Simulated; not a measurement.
The cell is Al2HgTe4 (started from an entry of an open crystallographic database); cell and atoms were relaxed with r2SCAN. The symmetry is I-4 (No. 82, tetragonal); a = 6.231 Å, c = 11.894 Å in the conventional setting, 32.99 Å³ an atom. Al has 4 Te at 2.64 Å; Hg has 4 Te at 2.85 Å; Te has 2 Al at 2.64 Å and 1 Hg at 2.85 Å.

```cif
data_structure
_symmetry_space_group_name_H-M 'I-4'
_symmetry_Int_Tables_number 82
_cell_length_a 6.2312
_cell_length_b 6.2312
_cell_length_c 11.8941
_cell_angle_alpha 90.000
_cell_angle_beta 90.000
_cell_angle_gamma 90.000
_cell_volume 461.82
loop_
_atom_site_label
_atom_site_type_symbol
_atom_site_symmetry_multiplicity
_atom_site_Wyckoff_symbol
_atom_site_fract_x
_atom_site_fract_y
_atom_site_fract_z
_atom_site_occupancy
Al1 Al 2 c 0.00000 0.50000 0.25000 1
Al2 Al 2 b 0.50000 0.50000 0.00000 1
Hg1 Hg 2 a 0.00000 0.00000 0.00000 1
Te1 Te 8 g 0.27288 0.25743 0.13721 1
```

The questions ask for values computed with a PAW code on this geometry. No magnetic order and no zero-point or thermal motion.

Q: Is there a gap with PBE, and of what kind?

A: The PBE gap is direct at Γ: 1.19 eV.

Q: Estimate the gap with r2SCAN on 6×6×6.

A: r2SCAN gives a direct gap of 1.55 eV at Γ. The gap differs by +0.36 eV from PBE's.

Q: Estimate the gap with HSE06 on 4×4×4.

A: The HSE06 gap is direct at Γ: 1.92 eV. The gap differs by +0.73 eV from PBE's.

Q: How strongly does the crystal screen a field with clamped ions (r2SCAN)?

A: ε∞: 8.29 along x and y, 7.88 along z. Born charges, averaged over directions: Al +2.45, Hg +2.69, Te -1.90 e. The program notes that the ground state's band table doesn't vouch for all the bands that the response reads.

Q: What do these levels agree on?

A: r2SCAN covers 49 % of the step from PBE to HSE06. Among these functionals the gap stays direct.

Run times: 8 timed runs behind this (inputs of 7 atoms) took 5.8 s to 3 min of wall time each (median 68 s), on 2 threads of AMD EPYC 7R13 (Zen 3), plus one NVIDIA H100 GPU for 4 of the runs. For example: PBE band structure, 31 s on 2 threads; r2SCAN single point, 32 s on 2 threads; PBE relaxation, 64 s on 2 threads; HSE06 single point, 71 s on one NVIDIA H100 GPU, with 2 threads; r2SCAN relaxation, 1.8 min on 2 threads. Each time covers all that its run computed. The hosts were shared with other jobs. The program was a development build.
